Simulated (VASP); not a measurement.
# MgO2 (R-3m) in VASP: further runs

One crystal, MgO2, is run at these levels: r2SCAN; tasks: single point.

Everything below comes from runs of VASP 6.6.1. Logs are shortened: lines on timing, memory, paths and dates and some standing lists are left out, and cuts for length are marked.

**1. Starting point**

Symmetry: R-3m, No. 166, trigonal system. The conventional cell has a = 3.210 Å, b = 3.210 Å, c = 10.482 Å, α = 90.00°, β = 90.00°, γ = 120.00°. Mg (site symmetry -3m) has 6 O at 2.11 Å as nearest neighbours. O (site symmetry 3m) has 1 O at 1.49 Å as nearest neighbours.

The cell comes from a database or a generator and needn't be the stable form of this composition.

**2. Single point, r2SCAN**

Contents of INCAR:

```
SYSTEM = MgO2
PREC = Accurate
ENCUT = 400
EDIFF = 1E-6
ISMEAR = 0
SIGMA = 0.05
LREAL = .FALSE.
LASPH = .TRUE.
NELM = 100
ALGO = Normal
ISIF = 2
LWAVE = .FALSE.
LCHARG = .FALSE.
METAGGA = R2SCAN
LMIXTAU = .TRUE.
NBANDS = 14
ADDGRID = .FALSE.
```

Contents of KPOINTS:

```
Automatic mesh
0
G
  3 3 3
  0 0 0
```

Contents of POSCAR:

```
MgO2
1.0
    1.6047610160      0.9265092046      3.4939788749
   -1.6047610160      0.9265092046      3.4939788749
    0.0000000000     -1.8530184092      3.4939788749
Mg O
1 2
Direct
   -0.0073000000      0.0008120000      0.0133860000
    0.5677670000      0.5546040000      0.5878110000
    0.4081100000      0.4159990000      0.4336070000
```

Potentials or basis: VASP PAW PBE potentials, release 64 (Mg, O).

Run with:

```console
$ cat potpaw_PBE.64/Mg/POTCAR potpaw_PBE.64/O/POTCAR > POTCAR
$ mpirun -np 1 vasp_std > vasp.out
```

OUTCAR:

```text
SYSTEM = MgO2
   PREC = Accurate
   ENCUT = 400
   EDIFF = 1E-6
   ISMEAR = 0
   LREAL = .FALSE.
   LASPH = .TRUE.
   NELM = 100
   ISIF = 2
   METAGGA = R2SCAN

 Found     14 irreducible k-points:

 Following reciprocal coordinates:
            Coordinates               Weight
  0.000000  0.000000  0.000000      1.000000
  0.333333 -0.000000  0.000000      2.000000
 -0.000000  0.333333  0.000000      2.000000
  0.000000  0.000000  0.333333      2.000000
  0.333333  0.333333  0.000000      2.000000
 -0.333333 -0.000000 -0.333333      2.000000
   k-points           NKPTS =     14   k-points in BZ     NKDIM =     14   number of bands    NBANDS=     14
   number of dos      NEDOS =    301   number of ions     NIONS =      3
   total plane-waves  NPLWV =  21952
   dimension x,y,z NGX =    28 NGY =   28 NGZ =   28
   dimension x,y,z NGXF=    56 NGYF=   56 NGZF=   56
   ions per type =               1   2
   NGX,Y,Z   is equivalent  to a cutoff of  11.77, 11.77, 11.77 a.u.
   NGXF,Y,Z  is equivalent  to a cutoff of  23.54, 23.54, 23.54 a.u.
 SYSTEM =  MgO2
   PREC   = accura    normal or accurate (medium, high low for compatibility)
   ISTART =      0    job   : 0-new  1-cont  2-samecut
   ICHARG =      2    charge: 1-file 2-atom 10-const
   ISPIN  =      1    spin polarized calculation?
   LNONCOLLINEAR =      F non collinear calculations
   LSORBIT =      F    spin-orbit coupling
   LASPH  =      T    aspherical Exc in radial PAW
   ENCUT  =  400.0 eV  29.40 Ry    5.42 a.u.   6.45  6.45  6.45*2*pi/ulx,y,z
   NELM   =    100;   NELMIN=  2; NELMDL= -5     # of ELM steps
   EDIFF  = 0.1E-05   stopping-criterion for ELM
   LREAL  =      F    real-space projection
   EDIFFG = 0.1E-04   stopping-criterion for IOM
   NSW    =      0    number of steps for IOM
   IBRION =     -1    ionic relax: 0-MD 1-quasi-New 2-CG
   NFREE  =      0    steps in history (QN), initial steepest desc. (CG)
   ISIF   =      2    stress and relaxation
   ISYM   =      2    0-nonsym 1-usesym 2-fastsym
   POTIM  = 0.5000    time-step for ionic-motion
   TEBEG  =    0.0;   TEEND  =   0.0 temperature during run
   PSTRESS=    0.0 pullay stress
   NELECT =      14.0000    total number of electrons
   NUPDOWN=      -1.0000    fix difference up-down
   EMIN   =  10.00;   EMAX   =-10.00  energy-range for DOS
   EFERMI =   0.00;   METHOD = LEGACY
   ISMEAR =     0;   SIGMA  =   0.05  broadening in eV -4-tet -1-fermi 0-gaus
   EFERMI_NEDOS =   21; number of points for ismear=-14 and -15
   IALGO  =     38    algorithm
   IMIX   =      4    mixing-type and parameters
     AMIX     =   0.40;   BMIX     =  1.00
     AMIX_MAG =   1.60;   BMIX_MAG =  1.00
  volume/ion in A,a.u.               =      10.39        70.11
  Fermi-wavevector in a.u.,A,eV,Ry     =   1.253739  2.369222 21.386457  1.571860
  Thomas-Fermi vector in A             =   2.387577
   LORBIT       =      0    0 simple, 1 ext, 2 COOP (PROOUT), +10 PAW based schemes
   METAGGA = R2SCAN    functional components
   LHFCALC =     F    Hartree Fock is set to
   AEXX    =    0.0000 exact exchange contribution
   IVDW    =     0    specifies the selected vdW correction
   LEPSILON=     F    determine dielectric tensor
   LRPA    =     F    only Hartree local field effects (RPA)
 non-spin polarized calculation
 Gauss-broadening in eV      SIGMA  =   0.05
  energy-cutoff  :      400.00
  volume of cell :       31.17
 maximum number of plane-waves:       570
 NGX is ok and might be reduce to    28
   NGX = 13   NGY = 13   NGZ = 13

 number of electron      14.0000001 magnetization

 Free energy of the ion-electron system (eV)
  ---------------------------------------------------
  ext. energy  EPLUGINS =         0.00000000
  ---------------------------------------------------
  free energy    TOTEN  =       -21.47162263 eV

  energy without entropy =      -21.47162263  energy(sigma->0) =      -21.47162263

 E-fermi :   2.0086     XC(G=0): -10.7662

 val. band max:        1.6871237558   @ k =   0.3333   0.3333   0.3333
 cond. band min:       4.6190127712   @ k =   0.3333   0.3333   0.3333
 fundamental gap:      2.9318890154
 Fermi energy:         2.0086180395

 k-point     1 :       0.0000    0.0000    0.0000
  band No.  band energies     occupation
      1     -19.4678      2.00000
      2     -13.6610      2.00000
      3      -4.9946      2.00000
      4      -0.9553      2.00000
      5      -0.9120      2.00000
      6       0.9380      2.00000
      7       0.9571      2.00000
      8       6.4366      0.00000
      9       7.5347      0.00000
     10      15.2180      0.00000
     11      18.0184      0.00000
     12      18.1981      0.00000
     13      18.2439      0.00000
     14      19.9022      0.00000

 k-point     2 :       0.3333   -0.0000    0.0000
  band No.  band energies     occupation
      1     -19.0379      2.00000
      2     -13.9307      2.00000
      3      -4.4218      2.00000
      4      -2.9420      2.00000
      5      -1.1870      2.00000
      6       0.6028      2.00000
      7       0.7348      2.00000
      8       6.0127      0.00000
      9      10.6484      0.00000
     10      14.2336      0.00000
     11      15.7389      0.00000
     12      17.7750      0.00000
     13      18.6163      0.00000
     14      20.6725      0.00000
[... 37 lines left out ...]
      1     -18.9162      2.00000
      2     -14.2547      2.00000
      3      -3.9722      2.00000
      4      -2.4394      2.00000
      5      -1.8437      2.00000
      6       0.0358      2.00000
      7       1.5771      2.00000
      8       5.5662      0.00000
      9      10.6685      0.00000
     10      13.9010      0.00000
     11      15.1735      0.00000
     12      17.4439      0.00000
     13      19.4621      0.00000
     14      21.5343      0.00000

 k-point     6 :      -0.3333   -0.0000   -0.3333
  band No.  band energies     occupation
      1     -18.9063      2.00000
      2     -14.2878      2.00000
      3      -3.8712      2.00000
      4      -2.4007      2.00000
      5      -1.8453      2.00000
      6      -0.0690      2.00000
      7       1.6066      2.00000
      8       5.4705      0.00000
      9      10.6713      0.00000
     10      13.8738      0.00000
     11      15.1722      0.00000
     12      17.5243      0.00000
     13      19.4437      0.00000
     14      21.6387      0.00000

 [... further k-points ...]

------------------------ aborting loop because EDIFF is reached ----------------------------------------

  FORCE on cell =-STRESS in cart. coord.  units (eV):
  Direction    XX          YY          ZZ          XY          YZ          ZX
  --------------------------------------------------------------------------------------
  -------------------------------------------------------------------------------------
  Total       -1.7776010     -1.7986625     -4.0501815     -0.1159170     -0.0000838      0.0399756
  in kB      -91.3720225    -92.4546246   -208.1869192     -5.9583527     -0.0043080      2.0548183
  external PRESSURE =    -130.6711888 kB  Pullay stress =       0.0000000 kB

 VOLUME and BASIS-vectors are now :
 -----------------------------------------------------------------------------
  energy-cutoff  :      400.00
  volume of cell :       31.17
      direct lattice vectors                 reciprocal lattice vectors
     1.604761016  0.926509205  3.493978875     0.311572873  0.179886682  0.095402218
    -1.604761016  0.926509205  3.493978875    -0.311572873  0.179886682  0.095402218
     0.000000000 -1.853018409  3.493978875     0.000000000 -0.359773364  0.095402218

 POSITION                                       TOTAL-FORCE (eV/Angst)
 -----------------------------------------------------------------------------------
      1.59174      0.89569      3.51808         0.125270     -0.120284     -0.511998
      0.02112     -0.04934      5.97534        -0.173689      0.083448     -1.542281
     -0.01266     -0.03994      4.39443         0.048419      0.036836      2.054279
 -----------------------------------------------------------------------------------
    total drift:                               -0.002470      0.003408      0.002848

  FREE ENERGIE OF THE ION-ELECTRON SYSTEM (eV)
  ---------------------------------------------------
  free  energy   TOTEN  =       -21.4716226267 eV

  energy  without entropy=      -21.4716226267  energy(sigma->0) =      -21.47162263
```

Wall time 23 s (1 thread of Intel Xeon 6975P-C (Granite Rapids), shared host); peak memory 0.16 GiB.

These settings aren't checked as converged: the numbers below hold their error.

What came out:

```
Free energy            : -21.4716 eV
Largest force          : 2.055 eV/Å
Band gap on the k mesh : 2.93 eV, direct
```

Caveat: the k mesh is coarse (spacing up to 0.78 Å⁻¹), so the values aren't converged; the cutoff is under 1.25 times the usual one of these potentials, so pressure, stress and relaxed cells hold a basis-set (Pulay) error; the PAW data sets were made with another functional, which shifts forces and pressure a little; an odd mesh through Γ misses points on the zone boundary, where band edges often lie.

**3. Single point, r2SCAN**

INCAR: that of step 2 with these lines changed.

```diff
@@ -2,3 +2,3 @@
 PREC = Accurate
-ENCUT = 400
+ENCUT = 460
 EDIFF = 1E-6
```

KPOINTS is that of step 2.

Contents of POSCAR:

```
MgO2
1.0
    1.6047610160      0.9265092046      3.4939788749
   -1.6047610160      0.9265092046      3.4939788749
    0.0000000000     -1.8530184092      3.4939788749
Mg O
1 2
Direct
    0.0000000000      0.0000000000      0.0000000000
    0.5712140000      0.5712140000      0.5712140000
    0.4287860000      0.4287860000      0.4287860000
```

Potentials or basis: VASP PAW PBE potentials, release 64 (Mg, O).

Run with:

```console
$ cat potpaw_PBE.64/Mg/POTCAR potpaw_PBE.64/O/POTCAR > POTCAR
$ mpirun -np 1 vasp_std > vasp.out
```

OUTCAR:

```text
SYSTEM = MgO2
   PREC = Accurate
   ENCUT = 460
   EDIFF = 1E-6
   ISMEAR = 0
   LREAL = .FALSE.
   LASPH = .TRUE.
   NELM = 100
   ISIF = 2
   METAGGA = R2SCAN

 Found      6 irreducible k-points:

 Following reciprocal coordinates:
            Coordinates               Weight
  0.000000  0.000000  0.000000      1.000000
  0.333333 -0.000000  0.000000      6.000000
  0.333333  0.333333  0.000000      6.000000
 -0.333333  0.333333  0.000000      6.000000
  0.333333  0.333333  0.333333      2.000000
 -0.333333  0.333333  0.333333      6.000000
   k-points           NKPTS =      6   k-points in BZ     NKDIM =      6   number of bands    NBANDS=     14
   number of dos      NEDOS =    301   number of ions     NIONS =      3
   total plane-waves  NPLWV =  21952
   dimension x,y,z NGX =    28 NGY =   28 NGZ =   28
   dimension x,y,z NGXF=    56 NGYF=   56 NGZF=   56
   ions per type =               1   2
   NGX,Y,Z   is equivalent  to a cutoff of  11.77, 11.77, 11.77 a.u.
   NGXF,Y,Z  is equivalent  to a cutoff of  23.54, 23.54, 23.54 a.u.
 SYSTEM =  MgO2
   PREC   = accura    normal or accurate (medium, high low for compatibility)
   ISTART =      0    job   : 0-new  1-cont  2-samecut
   ICHARG =      2    charge: 1-file 2-atom 10-const
   ISPIN  =      1    spin polarized calculation?
   LNONCOLLINEAR =      F non collinear calculations
   LSORBIT =      F    spin-orbit coupling
   LASPH  =      T    aspherical Exc in radial PAW
   ENCUT  =  460.0 eV  33.81 Ry    5.81 a.u.   6.92  6.92  6.92*2*pi/ulx,y,z
   NELM   =    100;   NELMIN=  2; NELMDL= -5     # of ELM steps
   EDIFF  = 0.1E-05   stopping-criterion for ELM
   LREAL  =      F    real-space projection
   EDIFFG = 0.1E-04   stopping-criterion for IOM
   NSW    =      0    number of steps for IOM
   IBRION =     -1    ionic relax: 0-MD 1-quasi-New 2-CG
   NFREE  =      0    steps in history (QN), initial steepest desc. (CG)
   ISIF   =      2    stress and relaxation
   ISYM   =      2    0-nonsym 1-usesym 2-fastsym
   POTIM  = 0.5000    time-step for ionic-motion
   TEBEG  =    0.0;   TEEND  =   0.0 temperature during run
   PSTRESS=    0.0 pullay stress
   NELECT =      14.0000    total number of electrons
   NUPDOWN=      -1.0000    fix difference up-down
   EMIN   =  10.00;   EMAX   =-10.00  energy-range for DOS
   EFERMI =   0.00;   METHOD = LEGACY
   ISMEAR =     0;   SIGMA  =   0.05  broadening in eV -4-tet -1-fermi 0-gaus
   EFERMI_NEDOS =   21; number of points for ismear=-14 and -15
[... 21 lines left out ...]
 number of electron      14.0000003 magnetization

 Free energy of the ion-electron system (eV)
  ---------------------------------------------------
  ext. energy  EPLUGINS =         0.00000000
  ---------------------------------------------------
  free energy    TOTEN  =       -21.54700801 eV

  energy without entropy =      -21.54700801  energy(sigma->0) =      -21.54700801

 E-fermi :   2.2672     XC(G=0): -10.7454

 val. band max:        2.0472130264   @ k =   0.3333   0.3333   0.3333
 cond. band min:       5.6026252145   @ k =   0.3333   0.3333   0.3333
 fundamental gap:      3.5554121881
 Fermi energy:         2.2672200701

 k-point     1 :       0.0000    0.0000    0.0000
  band No.  band energies     occupation
      1     -20.0294      2.00000
      2     -13.1957      2.00000
      3      -5.3062      2.00000
      4      -1.1845      2.00000
      5      -1.1845      2.00000
      6       1.4108      2.00000
      7       1.4108      2.00000
      8       7.5227      0.00000
      9       7.8187      0.00000
     10      15.3577      0.00000
     11      17.4332      0.00000
     12      18.0454      0.00000
     13      18.0454      0.00000
     14      19.9636      0.00000
[... 71 lines left out ...]
      1     -19.4350      2.00000
      2     -14.1475      2.00000
      3      -3.7873      2.00000
      4      -2.5218      2.00000
      5      -1.9218      2.00000
      6       0.6647      2.00000
      7       1.8294      2.00000
      8       6.2649      0.00000
      9      10.8850      0.00000
     10      13.4309      0.00000
     11      14.6190      0.00000
     12      17.3922      0.00000
     13      19.4653      0.00000
     14      21.7311      0.00000

------------------------ aborting loop because EDIFF is reached ----------------------------------------

  FORCE on cell =-STRESS in cart. coord.  units (eV):
  Direction    XX          YY          ZZ          XY          YZ          ZX
  --------------------------------------------------------------------------------------
  -------------------------------------------------------------------------------------
  Total       -1.3163022     -1.3163022     -1.2377878      0.0000000     -0.0000000     -0.0000000
  in kB      -67.6604013    -67.6604013    -63.6246139      0.0000000     -0.0000000     -0.0000000
  external PRESSURE =     -66.3151388 kB  Pullay stress =       0.0000000 kB

 VOLUME and BASIS-vectors are now :
 -----------------------------------------------------------------------------
  energy-cutoff  :      460.00
  volume of cell :       31.17
      direct lattice vectors                 reciprocal lattice vectors
     1.604761016  0.926509205  3.493978875     0.311572873  0.179886682  0.095402218
    -1.604761016  0.926509205  3.493978875    -0.311572873  0.179886682  0.095402218
     0.000000000 -1.853018409  3.493978875     0.000000000 -0.359773364  0.095402218

 POSITION                                       TOTAL-FORCE (eV/Angst)
 -----------------------------------------------------------------------------------
      0.00000      0.00000      0.00000         0.000000     -0.000000     -0.000000
      0.00000      0.00000      5.98743         0.000000      0.000000      0.059380
      0.00000      0.00000      4.49451         0.000000     -0.000000     -0.059380
 -----------------------------------------------------------------------------------
    total drift:                               -0.000000      0.000000      0.000000

  FREE ENERGIE OF THE ION-ELECTRON SYSTEM (eV)
  ---------------------------------------------------
  free  energy   TOTEN  =       -21.5470080122 eV

  energy  without entropy=      -21.5470080122  energy(sigma->0) =      -21.54700801
```

It took 12 s on 1 thread of Intel Xeon 6975P-C (Granite Rapids), shared host; peak memory 0.15 GiB.

These settings aren't checked as converged: the numbers below hold their error.

Results:

| Quantity | Value |
| --- | --- |
| Free energy | -21.5470 eV |
| Pressure | -6.6 GPa |
| Largest force | 0.059 eV/Å |
| Band gap on the k mesh | 3.56 eV, direct |

Caveat: the k mesh is coarse (spacing up to 0.78 Å⁻¹), so the values aren't converged; the cutoff is under 1.25 times the usual one of these potentials, so pressure, stress and relaxed cells hold a basis-set (Pulay) error; the PAW data sets were made with another functional, which shifts forces and pressure a little; an odd mesh through Γ misses points on the zone boundary, where band edges often lie.
